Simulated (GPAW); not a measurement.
# MnIr (P4/mmm) in GPAW: convergence with bands over the usual count

Aim: find how far bands over the usual count must go before the results for MnIr settle, at PBE. This setting moves, with any that are tied to it; all else stays.

Program: GPAW 26.7.0. These are calculated values, not measurements. Logs are shortened: lines on timing, memory, paths and dates and some standing lists are left out, and cuts for length are marked. The log counts tension as positive stress, the text compression.

## 1. The structure

The structure is tetragonal, space group P4/mmm (No. 123). Conventional cell: a = 2.726 Å, b = 2.726 Å, c = 3.643 Å, α = 90.00°, β = 90.00°, γ = 90.00°. Around Ir (site symmetry 4/mmm) lie 8 Mn at 2.65 Å and 4 Ir at 2.73 Å. Around Mn (site symmetry 4/mmm) lie 8 Ir at 2.65 Å and 4 Mn at 2.73 Å.

## 2. With bands over the usual count 0.72

File run.py:

```python
from ase.dft.bandgap import bandgap
from ase.io import read, write
from ase.units import GPa
from gpaw import GPAW, PW

atoms = read('MnIr.xyz')
atoms.set_initial_magnetic_moments([0.6, 4.0])

calc = GPAW(mode=PW(600),
            xc='PBE',
            kpts={'size': (6, 6, 5), 'gamma': True},
            occupations={'name': 'fermi-dirac', 'width': 0.05},
            nbands=20,
            convergence={'density': 1e-05, 'energy': 1e-05},
            maxiter=100,
            txt='gpaw.txt')
atoms.calc = calc
energy = atoms.get_potential_energy()
forces = atoms.get_forces()
stress = atoms.get_stress()
calc.write('gs.gpw')
write('result.traj', atoms)
print(f'Energy: {energy:.6f} eV')
print('Forces (eV/A):')
print(forces.round(4))
print('Stress (GPa):', (stress / GPa).round(3))
print('Moments:', calc.get_magnetic_moments().round(3))
print('Fermi level:', round(calc.get_fermi_level(), 4), 'eV')
print(f'Gap: {bandgap(calc)[0]:.4f} eV, direct: {bandgap(calc, direct=True)[0]:.4f} eV')
```

File MnIr.xyz:

```xyz
2
Lattice="2.7258966415 0.0000000000 0.0000000000 0.0000000000 2.7258966415 0.0000000000 0.0000000000 0.0000000000 3.6430000000" Properties=species:S:1:pos:R:3 pbc="T T T"
Ir     0.0000000000      0.0000000000      0.0000000000
Mn     1.3629483208      1.3629483208      1.8215000000
```

Potentials or basis: GPAW PAW data sets (gpaw-data 1.2.1), pw.

Started as:

```sh
$ OMP_NUM_THREADS=1 python run.py
```

It took 22 s on 1 thread of Arm Neoverse V2, shared host; peak memory 0.16 GiB.

What came out:

```
Free energy            : -19.3293 eV
Pressure               : -0.2 GPa
Band gap on the k mesh : none (metal or under the smearing width)
Net moment             : 2.62 μB per cell
Site moments           : Ir -0.07; Mn +2.60 μB
```

## 3. With bands over the usual count 0.8

run.py, as its differences from that of step 2:

```diff
@@ -12,3 +12,3 @@
             occupations={'name': 'fermi-dirac', 'width': 0.05},
-            nbands=20,
+            nbands=23,
             convergence={'density': 1e-05, 'energy': 1e-05},
```

MnIr.xyz is that of step 2.

Potentials or basis: GPAW PAW data sets (gpaw-data 1.2.1), pw.

Started as:

```sh
$ OMP_NUM_THREADS=1 python run.py
```

Wall time 25 s (1 thread of Arm Neoverse V2, shared host); peak memory 0.16 GiB.

It converged, with:

| Quantity | Value |
| --- | --- |
| Free energy | -19.3293 eV |
| Pressure | -0.2 GPa |
| Band gap on the k mesh | none (metal or under the smearing width) |
| Net moment | 2.62 μB per cell |
| Site moments | Ir -0.07; Mn +2.60 μB |

## 4. With bands over the usual count 0.9

run.py, as its differences from that of step 3:

```diff
@@ -12,3 +12,3 @@
             occupations={'name': 'fermi-dirac', 'width': 0.05},
-            nbands=23,
+            nbands=25,
             convergence={'density': 1e-05, 'energy': 1e-05},
```

MnIr.xyz is that of step 3.

Started as:

```sh
$ OMP_NUM_THREADS=1 python run.py
```

It took 28 s on 1 thread of Arm Neoverse V2, shared host; peak memory 0.16 GiB.

It converged, with:

* Free energy: -19.3293 eV
* Pressure: -0.2 GPa
* Band gap on the k mesh: none (metal or under the smearing width)
* Net moment: 2.62 μB per cell
* Site moments: Ir -0.07; Mn +2.60 μB

## 5. With bands over the usual count 1

run.py, as its differences from that of step 4:

```diff
@@ -12,3 +12,3 @@
             occupations={'name': 'fermi-dirac', 'width': 0.05},
-            nbands=25,
+            nbands=28,
             convergence={'density': 1e-05, 'energy': 1e-05},
```

MnIr.xyz is that of step 4.

Started as:

```sh
$ OMP_NUM_THREADS=1 python run.py
```

It took 31 s on 1 thread of Arm Neoverse V2, shared host; peak memory 0.17 GiB.

The run converged. Its results:

* Free energy: -19.3293 eV
* Pressure: -0.2 GPa
* Band gap on the k mesh: none (metal or under the smearing width)
* Net moment: 2.62 μB per cell
* Site moments: Ir -0.07; Mn +2.60 μB

## 6. With bands over the usual count 1.3

run.py, as its differences from that of step 5:

```diff
@@ -12,3 +12,3 @@
             occupations={'name': 'fermi-dirac', 'width': 0.05},
-            nbands=28,
+            nbands=37,
             convergence={'density': 1e-05, 'energy': 1e-05},
```

MnIr.xyz is that of step 5.

Potentials or basis: GPAW PAW data sets (gpaw-data 1.2.1), pw.

Started as:

```sh
$ OMP_NUM_THREADS=1 python run.py
```

Wall time 43 s (1 thread of Arm Neoverse V2, shared host); peak memory 0.17 GiB.

It converged, with:

* Free energy: -19.3293 eV
* Pressure: -0.2 GPa
* Band gap on the k mesh: none (metal or under the smearing width)
* Net moment: 2.62 μB per cell
* Site moments: Ir -0.07; Mn +2.60 μB

## 7. With bands over the usual count 1.7

run.py, as its differences from that of step 6:

```diff
@@ -12,3 +12,3 @@
             occupations={'name': 'fermi-dirac', 'width': 0.05},
-            nbands=37,
+            nbands=48,
             convergence={'density': 1e-05, 'energy': 1e-05},
```

MnIr.xyz is that of step 6.

Started as:

```sh
$ OMP_NUM_THREADS=1 python run.py
```

It took 57 s on 1 thread of Arm Neoverse V2, shared host; peak memory 0.19 GiB.

It converged, with:

* Free energy: -19.3293 eV
* Pressure: -0.2 GPa
* Band gap on the k mesh: none (metal or under the smearing width)
* Net moment: 2.62 μB per cell
* Site moments: Ir -0.07; Mn +2.60 μB

## 8. With bands over the usual count 2.5

run.py, as its differences from that of step 7:

```diff
@@ -12,3 +12,3 @@
             occupations={'name': 'fermi-dirac', 'width': 0.05},
-            nbands=48,
+            nbands=70,
             convergence={'density': 1e-05, 'energy': 1e-05},
```

MnIr.xyz is that of step 7.

Potentials or basis: GPAW PAW data sets (gpaw-data 1.2.1), pw.

Started as:

```sh
$ OMP_NUM_THREADS=1 python run.py
```

gpaw.txt:

```text
__  _  _
 | _ |_)|_||  |
 |__||  | ||/\| - 26.7.0

Input parameters:
  mode=PW(ecut=600.0),
  convergence={'density': 1e-05, 'energy': 1e-05},
  kpts=MonkhorstPack(size=(6, 6, 5), gamma=True),
  maxiter=100,
  nbands=70,
  occupations=Occupations(name='fermi-dirac', width=0.05),
  xc=XC(name='PBE')

Diagonalizing LCAO Hamiltonian
Converting LCAO to pw mode
   .------.
  /|      |
 * |      |
 | |  Mn  |
 | .------.
 |/      /
 Ir-----*

Atoms  # Å, Bohr magnetons
|   | symbol |        x |        y |        z |    initial magnetic moments |
|---|--------|----------|----------|----------|-----------------------------|
| 0 |     Ir | 0.000000 | 0.000000 | 0.000000 | ( 0.0000,  0.0000,  0.6000) |
| 1 |     Mn | 1.362948 | 1.362948 | 1.821500 | ( 0.0000,  0.0000,  4.0000) |

Unit cell  # Å
| periodic |        x |        y |        z |  lengths |    angles |
|----------|----------|----------|----------|----------|-----------|
|      yes | 2.725897 | 0.000000 | 0.000000 | 2.725897 | 90.000000 |
|      yes | 0.000000 | 2.725897 | 0.000000 | 2.725897 | 90.000000 |
|      yes | 0.000000 | 0.000000 | 3.643000 | 3.643000 | 90.000000 |

Number of symmetries: 16
Symmetry operations  # r_c * U_cc + t_c -> r_c
|    | kind |            matrix            |
|----|------|------------------------------|
|  0 |  E   |  1, 0, 0,  0, 1, 0,  0, 0, 1 |
|  1 |  σ   |  1, 0, 0,  0, 1, 0,  0, 0,-1 |
|  2 |  σ   |  1, 0, 0,  0,-1, 0,  0, 0, 1 |
|  3 |  C2  |  1, 0, 0,  0,-1, 0,  0, 0,-1 |
|  4 |  σ   |  0, 1, 0,  1, 0, 0,  0, 0, 1 |
|  5 |  C2  |  0, 1, 0,  1, 0, 0,  0, 0,-1 |
|  6 |  C4  |  0, 1, 0, -1, 0, 0,  0, 0, 1 |
|  7 |  S4  |  0, 1, 0, -1, 0, 0,  0, 0,-1 |
|  8 |  C4  |  0,-1, 0,  1, 0, 0,  0, 0, 1 |
|  9 |  S4  |  0,-1, 0,  1, 0, 0,  0, 0,-1 |
| 10 |  σ   |  0,-1, 0, -1, 0, 0,  0, 0, 1 |
| 11 |  C2  |  0,-1, 0, -1, 0, 0,  0, 0,-1 |
| 12 |  σ   | -1, 0, 0,  0, 1, 0,  0, 0, 1 |
| 13 |  C2  | -1, 0, 0,  0, 1, 0,  0, 0,-1 |
| 14 |  C2  | -1, 0, 0,  0,-1, 0,  0, 0, 1 |
| 15 |  i   | -1, 0, 0,  0,-1, 0,  0, 0,-1 |

BZ-sampling:
  Number of BZ points: 180
  Number of IBZ points: 30

  Monkhorst-Pack size: [6, 6, 5]
  Monkhorst-Pack shift: [0.08333333333333333, 0.08333333333333333, 0.0]

K-points  # in reciprocal-cell coordinates
|     |                                coordinates |     weight |
|-----|--------------------------------------------|------------|
|   0 | (  0.00000000,   0.00000000,   0.00000000) | 0.00555556 |
|   1 | (  0.00000000,   0.00000000,   0.20000000) | 0.01111111 |
|   2 | (  0.00000000,   0.00000000,   0.40000000) | 0.01111111 |
|   3 | (  0.16666667,   0.00000000,   0.00000000) | 0.02222222 |
|   4 | (  0.16666667,   0.00000000,   0.20000000) | 0.04444444 |
|   5 | (  0.16666667,   0.00000000,   0.40000000) | 0.04444444 |
|   6 | (  0.16666667,   0.16666667,   0.00000000) | 0.02222222 |
|   7 | (  0.16666667,   0.16666667,   0.20000000) | 0.04444444 |
|   8 | (  0.16666667,   0.16666667,   0.40000000) | 0.04444444 |
|   9 | (  0.33333333,   0.00000000,   0.00000000) | 0.02222222 |
| ... |                                            |            |
|  29 | (  0.50000000,   0.50000000,   0.40000000) | 0.01111111 |

Plane wave coefficients: 922
Cutoff: 600.0 eV

Spin-components: 2 (collinear spins)
Bands:           70
Projectors:      12
Spin-degeneracy: 1
Datatype:        complex128

Parallelization:
  kpt:    1
  domain: 1
  band:   1

Density:
  Valence electrons: 30.0
  Components: 2
  Grid points: [16 16 21]
  Charge: 0.0  # |e|

Potential:
  Grid points: [16 16 21]

species:
  Ir:
    name:    Iridium
    Z:       77.0
    valence: 15
    core:    62
    charge:  0.0  # [|e|]
    compensation charges:
      type: gauss
      rc: 0.40  # [Å]
      lmax: 2
    cutoffs:
      filter: 2.40  # [Å]
      core: 2.36  # [Å]
    projectors
    | kind |    occ | energy [eV] | rcut [Å] |
    |------|--------|-------------|----------|
    |   6s |  2.000 |      -6.307 |    1.296 |
    |   5p |  6.000 |     -54.741 |    1.328 |
    |   6p |  0.000 |      -1.224 |    1.328 |
    |   5d |  7.000 |      -7.169 |    1.286 |
    |    s |        |      20.905 |    1.296 |
    |    d |        |      20.043 |    1.286 |

    Using partial waves for Ir as LCAO basis

  Mn:
    name:    Manganese
    Z:       25.0
    valence: 15
    core:    10
    charge:  0.0  # [|e|]
    compensation charges:
      type: gauss
      rc: 0.38  # [Å]
      lmax: 2
    cutoffs:
      filter: 2.14  # [Å]
      core: 0.86  # [Å]
    projectors
    | kind |    occ | energy [eV] | rcut [Å] |
    |------|--------|-------------|----------|
    |   3s |  2.000 |     -85.859 |    1.275 |
    |   4s |  2.000 |      -5.106 |    1.275 |
    |   3p |  6.000 |     -54.597 |    1.281 |
    |   4p |  0.000 |      -1.371 |    1.281 |
    |   3d |  5.000 |      -6.771 |    1.138 |
    |    d |        |      20.441 |    1.138 |

    Using partial waves for Mn as LCAO basis

Reference energy: -515998.937408  # eV

eigensolver:
  PPCG
  Converge bands: occupied
  niter=2

density mixing:
  MSR1-Mixer
  Pratt-step length: 0.05
  Maximum mixing coefficient: 0.75
  Old densities: 10
  SVD Regularization: 0.005
  Good broyden scale: 1.0
  Trust region scale: 1.0
  Backstep threshold: 4.0
  History deletion threshold: 6.0
  Fourier metric: weight=20.0, sigma=0.015

occupation numbers:
  Fermi-Dirac:
    width: 0.0500  # eV

poisson solver:
  ecut: 4800.0  # eV

xc functional:
  name: PBE with 2 nearest neighbor stencil

convergence criteria:
- Maximum integral of absolute [dens]ity change: 1e-05 electrons / valence electron
- Maximum [total energy] change in last 3 cyles: 1e-05 eV / valence electron
- Maximum integral of absolute [eigenst]ate change: 4e-08 eV^2 / valence electron
maximum number of iterations: 100

SCF iterations
|iter     | |      energy | eigst |  dens |  magmom |
|---------|-|-------------|-------|-------|---------|
|iter:   1| |  -18.921123 | +0.51 |       |  +4.6052|
|iter:   2| |  -19.133911 | -1.89 | -1.10 |  +4.5302|
|iter:   3| |  -19.483919 | -3.41 | -1.12 |  +3.8502|
|iter:   4| |  -19.490621 | -3.79 | -1.18 |  +3.2379|
|iter:   5| |  -19.255948 | -4.08 | -1.49 |  +3.5868|
|iter:   6| |  -19.316113 | -3.82 | -1.61 |  +2.9610|
|iter:   7| |  -19.315887 | -5.03 | -2.13 |  +2.7991|
|iter:   8| |  -19.317287 | -5.41 | -2.40 |  +2.7059|
|iter:   9| |  -19.317364 | -5.70 | -2.67 |  +2.6810|
|iter:  10| |  -19.317298c| -6.38 | -3.16 |  +2.6603|
|iter:  11| |  -19.317149c| -6.31 | -3.55 |  +2.6306|
|iter:  12| |  -19.317121c| -7.60c| -3.86 |  +2.6237|
|iter:  13| |  -19.317106c| -8.30c| -4.28 |  +2.6207|
|iter:  14| |  -19.317100c| -8.60c| -4.60 |  +2.6192|
|iter:  15| |  -19.317102c| -8.61c| -4.98 |  +2.6196|
|iter:  16| |  -19.317102c| -9.71c| -5.62c|  +2.6196|

Converged in 16 steps
Energy contributions relative to reference atoms: (reference = -515998.937408)

Energy contributions:
  Kinetic:           6.142029
  Coulomb:          -6.058271
  Zero:             -0.000250
  External:          0.000000
  Xc:              -19.388457
  Entropy:          -0.024306
  Spinorbit:         0.000000
  ----------------------------
  Free energy:     -19.329255
  Extrapolated:    -19.317102

dipole moment: (-9.916137, -9.916137, -13.252332)  # |e|*Ang

Total magnetic moment: (0.000000, 0.000000, 2.619639)

Local magnetic moments
|        x |        y |         z |
|----------|----------|-----------|
| 0.000000 | 0.000000 | -0.069060 |  # Ir   0
| 0.000000 | 0.000000 |  2.599588 |  # Mn   1

Fermi level: 11.754
Eigenvalues  # (at kpt = [0.000, 0.000, 0.000])
| band index |      eig [eV] | occ [0-1] |      eig [eV] | occ [0-1] |
|------------|---------------|-----------|---------------|-----------|
|          0 |       -68.856 |     1.000 |       -65.940 |     1.000 |
|        ... |               |           |               |           |
|          7 |         2.252 |     1.000 |         2.456 |     1.000 |
|          8 |         5.561 |     1.000 |         6.125 |     1.000 |
|          9 |         5.888 |     1.000 |         6.209 |     1.000 |
|         10 |         9.037 |     1.000 |         9.766 |     1.000 |
|         11 |         9.037 |     1.000 |         9.766 |     1.000 |
|         12 |         9.437 |     1.000 |        11.628 |     0.926 |
|         13 |        10.548 |     1.000 |        11.684 |     0.802 |
|         14 |        10.912 |     1.000 |        13.247 |     0.000 |
|         15 |        12.568 |     0.000 |        14.087 |     0.000 |
|         16 |        12.838 |     0.000 |        14.232 |     0.000 |
|         17 |        12.838 |     0.000 |        14.232 |     0.000 |
|         18 |        14.723 |     0.000 |        14.968 |     0.000 |
|         19 |        23.473 |     0.000 |        23.893 |     0.000 |
|         20 |        23.582 |     0.000 |        23.893 |     0.000 |
|         21 |        23.582 |     0.000 |        24.389 |     0.000 |
|        ... |               |           |               |           |
|         69 |        93.214 |     0.000 |        93.465 |     0.000 |

No gap
No difference between direct/indirect transitions

Forces  # eV/Ang
|        x |       y |       z |
|----------|---------|---------|
| -0.00000 | 0.00000 | 0.00000 |  # Ir   0
| -0.00000 | 0.00000 | 0.00000 |  # Mn   1

Stress tensor  # eV/Ang^3
|         x |         y |        z |
|-----------|-----------|----------|
| -0.009612 |  0.000000 | 0.000000 |
|  0.000000 | -0.009612 | 0.000000 |
|  0.000000 |  0.000000 | 0.023365 |

# Writing to gs.gpw (mode='')
```

Run time: 92 s. Hardware: 1 thread of Arm Neoverse V2, shared host; peak memory 0.2 GiB.

Results:

```yaml
Free_energy: -19.3293 eV
Pressure: -0.2 GPa
Band_gap_on_the_k_mesh: none (metal or under the smearing width)
Net_moment: 2.62 μB per cell
Site_moments: Ir -0.07; Mn +2.60 μB
```

## 9. Summary

```csv
bands over the usual count,"energy less the tightest run, at zero smearing (meV/atom)",SCF cycles,CPU time (s),peak memory (GiB)
0.72,0.00,14,22,0.16
0.8,0.00,14,25,0.16
0.9,0.00,14,28,0.16
1,0.00,14,31,0.17
1.3,0.00,15,43,0.17
1.7,0.00,15,57,0.19
2.5,0.00,16,92,0.2
```

Against the tightest run, the energy stays within 1 meV/atom from 0.72 on. The tightest run that finished is the yardstick and may itself not be fully converged.

Caveats: all runs use coarse meshes.
